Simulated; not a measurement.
Crystal: SbAs (Stibarsen).

```xyz
2
Lattice="2.0128 1.1621 3.6123 -2.0128 1.1621 3.6123 0.0000 -2.3241 3.6123" Properties=species:S:1:pos:R:3 pbc="T T T"
Sb    0.0295   -0.1188    5.4475
As    0.0431   -0.0225    0.0323
```

The cell isn't the ideal one: atoms moved at random, drawn with an rms of 0.1 Å.

Base run:

* Program: an electronic-structure code
* Functional: PBE
* Potentials or basis: all-electron LAPW, scalar-relativistic
* Cutoff: 220 eV (chosen from the basis error)
* Basis error allowed: 0.001 eV/atom
* k mesh: 8 × 8 × 8
* Occupations: gaussian, width 0.1 eV
* Spin: no spin polarisation

Its results: band gap on the k mesh none (metal or under the smearing width); pressure -1.0 GPa; largest force 0.230 eV/Å.

Question: The run is repeated on the same cell with these changes: functional from PBE to PBEsol. What comes out?

Answer: Band gap on the k mesh none (metal or under the smearing width); pressure -3.9 GPa; largest force 0.231 eV/Å.

PBEsol binds more tightly than PBE, so the same cell stands under less pressure.

Wall times with 2 atoms in the input: PBEsol single point, 2 min; PBE single point, 2.5 min. They ran on one thread of Intel Xeon at 2.7 GHz. This isn't a like-for-like benchmark. The hosts were shared, and the program was a development build.
